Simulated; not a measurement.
**InP: symmetry broken, then relaxed**

Computed with DFT PBE, scalar-relativistic, plane waves, PAW. The runs took a 420 eV cutoff, a Γ-centred 8×8×8 mesh and Gaussian smearing (0.05 eV). No spin polarisation. Energies are free energies at this smearing, counted from the undisturbed cell; pressure is positive in compression.

The starting cell (relaxed at this level):

```
In P
1.0
     0.00000    2.98003    2.98003
     2.98003    0.00000    2.98003
     2.98003    2.98003    0.00000
In P
1 1
Cartesian
  0.0000 0.0000 0.0000
  4.4701 4.4701 4.4701
```

The atoms are displaced (Å, in the unstrained cell):

| atom | ux | uy | uz |
| --- | --- | --- | --- |
| In1 | 0.906 | -0.455 | -0.295 |
| P2 | -0.906 | 0.455 | 0.295 |

Cell and atoms are then relaxed.

Does the relaxation return to the undisturbed structure?

Yes (up to a choice of domain or origin): same space group and volume, and an energy 0.0 meV/atom from it. The disturbance itself cost 769.4 meV/atom. The final space group reads F-43m (tolerance 0.05 Å) and the volume changes by -0.09 %.

Final structure:

```yaml
crystal:
  lattice:
    - [-0.00002, 4.20750, 4.20750]
    - [2.10799, 0.61316, 3.59432]
    - [2.10799, 3.59432, 0.61316]
  atoms:
    - { symbol: In, position: [0.75000, 0.12500, 0.12500] }
    - { symbol: P, position: [0.00000, 0.62500, 0.62500] }
```

The relaxation, step by step (energy from the first step; small jumps at an unchanged geometry come where the plane waves are selected anew for the new cell):

```
step  ΔE (meV/atom) largest force component (eV/Å) pressure (GPa)
   1            0.0                           4.511            5.88
   2         -367.3                           0.824            3.13
   3         -396.6                           0.350            1.14
   4         -459.2                           0.510           -1.45
   5         -527.6                           0.478           -1.63
   6         -586.6                           0.569            0.61
   7         -652.4                           0.424            1.23
   8         -690.1                           0.178            0.84
   9         -701.8                           0.061           -0.06
  10         -702.2                           0.001            0.01
  11         -733.3                           0.001            1.55
  12         -753.3                           0.000            0.84
  13         -766.0                           0.006            0.38
  14         -768.8                           0.003           -0.01
  15         -768.9                           0.000            0.00
  16         -769.4                           0.000            0.02
```

Frames along the relaxation (Å, eV/Å):

```xyz
2
Lattice="0.000 2.980 2.980 2.980 0.000 2.980 2.980 2.980 0.000" Properties=species:S:1:pos:R:3:forces:R:3 pbc="T T T" step=1
In    0.906   -0.455   -0.295    1.158    1.143   -4.511
P     3.564    4.925    4.765   -1.158   -1.143    4.511
2
Lattice="0.055 2.990 3.016 2.887 0.040 3.031 2.859 2.977 0.068" Properties=species:S:1:pos:R:3:forces:R:3 pbc="T T T" step=2
In    0.930   -0.461   -0.406   -0.006    0.097   -0.824
P     3.420    4.966    4.993    0.006   -0.097    0.824
2
Lattice="0.036 3.050 3.121 2.836 0.074 3.083 2.831 3.007 0.079" Properties=species:S:1:pos:R:3:forces:R:3 pbc="T T T" step=3
In    0.915   -0.477   -0.438   -0.219    0.083   -0.350
P     3.361    5.075    5.151    0.219   -0.083    0.350
2
Lattice="0.000 3.152 3.287 2.673 0.109 3.178 2.674 3.044 0.108" Properties=species:S:1:pos:R:3:forces:R:3 pbc="T T T" step=4
In    0.797   -0.520   -0.501   -0.510    0.095    0.178
P     3.214    5.248    5.431    0.510   -0.095   -0.178
2
Lattice="-0.033 3.239 3.404 2.510 0.129 3.241 2.518 3.085 0.121" Properties=species:S:1:pos:R:3:forces:R:3 pbc="T T T" step=5
In    0.696   -0.535   -0.531   -0.478    0.222    0.441
P     3.051    5.374    5.606    0.478   -0.222   -0.441
2
Lattice="-0.058 3.336 3.477 2.350 0.138 3.281 2.365 3.155 0.123" Properties=species:S:1:pos:R:3:forces:R:3 pbc="T T T" step=6
In    0.592   -0.514   -0.519    0.386    0.353    0.569
P     2.901    5.485    5.680   -0.386   -0.353   -0.569
2
Lattice="-0.032 3.508 3.588 2.283 0.214 3.342 2.290 3.269 0.207" Properties=species:S:1:pos:R:3:forces:R:3 pbc="T T T" step=7
In    0.559   -0.482   -0.487    0.424    0.140    0.286
P     2.847    5.725    5.839   -0.424   -0.140   -0.286
2
Lattice="0.007 3.672 3.698 2.241 0.297 3.408 2.237 3.379 0.300" Properties=species:S:1:pos:R:3:forces:R:3 pbc="T T T" step=8
In    0.553   -0.457   -0.455    0.044   -0.178   -0.152
P     2.811    5.967    6.010   -0.044    0.178    0.152
2
Lattice="0.004 3.828 3.839 2.186 0.386 3.457 2.184 3.445 0.387" Properties=species:S:1:pos:R:3:forces:R:3 pbc="T T T" step=9
In    0.543   -0.478   -0.477    0.017   -0.061   -0.046
P     2.737    6.222    6.240   -0.017    0.061    0.047
2
Lattice="0.000 3.820 3.819 2.185 0.373 3.446 2.185 3.446 0.373" Properties=species:S:1:pos:R:3:forces:R:3 pbc="T T T" step=10
In    0.546   -0.480   -0.479    0.000   -0.001   -0.001
P     2.731    6.209    6.209    0.000    0.001    0.001
2
Lattice="0.000 3.820 3.819 2.185 0.373 3.446 2.185 3.446 0.373" Properties=species:S:1:pos:R:3:forces:R:3 pbc="T T T" step=11
In    0.546   -0.480   -0.479    0.000    0.000    0.001
P     2.731    6.209    6.209    0.000    0.000   -0.001
2
Lattice="0.000 3.957 3.956 2.157 0.453 3.503 2.156 3.503 0.453" Properties=species:S:1:pos:R:3:forces:R:3 pbc="T T T" step=12
In    0.539   -0.495   -0.495    0.000    0.000    0.000
P     2.696    6.429    6.429    0.000    0.000    0.000
2
Lattice="0.000 4.102 4.102 2.127 0.545 3.557 2.127 3.557 0.546" Properties=species:S:1:pos:R:3:forces:R:3 pbc="T T T" step=13
In    0.532   -0.513   -0.513   -0.006    0.003    0.004
P     2.658    6.666    6.666    0.006   -0.003   -0.004
2
Lattice="0.000 4.223 4.222 2.105 0.624 3.598 2.105 3.599 0.624" Properties=species:S:1:pos:R:3:forces:R:3 pbc="T T T" step=14
In    0.526   -0.528   -0.528   -0.003    0.002    0.002
P     2.631    6.862    6.862    0.003   -0.002   -0.002
2
Lattice="0.000 4.208 4.207 2.108 0.613 3.594 2.108 3.594 0.613" Properties=species:S:1:pos:R:3:forces:R:3 pbc="T T T" step=15
In    0.527   -0.526   -0.526    0.000    0.000    0.000
P     2.635    6.837    6.837    0.000    0.000    0.000
2
Lattice="0.000 4.208 4.207 2.108 0.613 3.594 2.108 3.594 0.613" Properties=species:S:1:pos:R:3:forces:R:3 pbc="T T T" step=16
In    0.527   -0.526   -0.526    0.000    0.000    0.000
P     2.635    6.837    6.837    0.000    0.000    0.000
```

Cost: 3 runs of about 5.7 core-minutes in all, on Arm Neoverse V2 (shared hosts).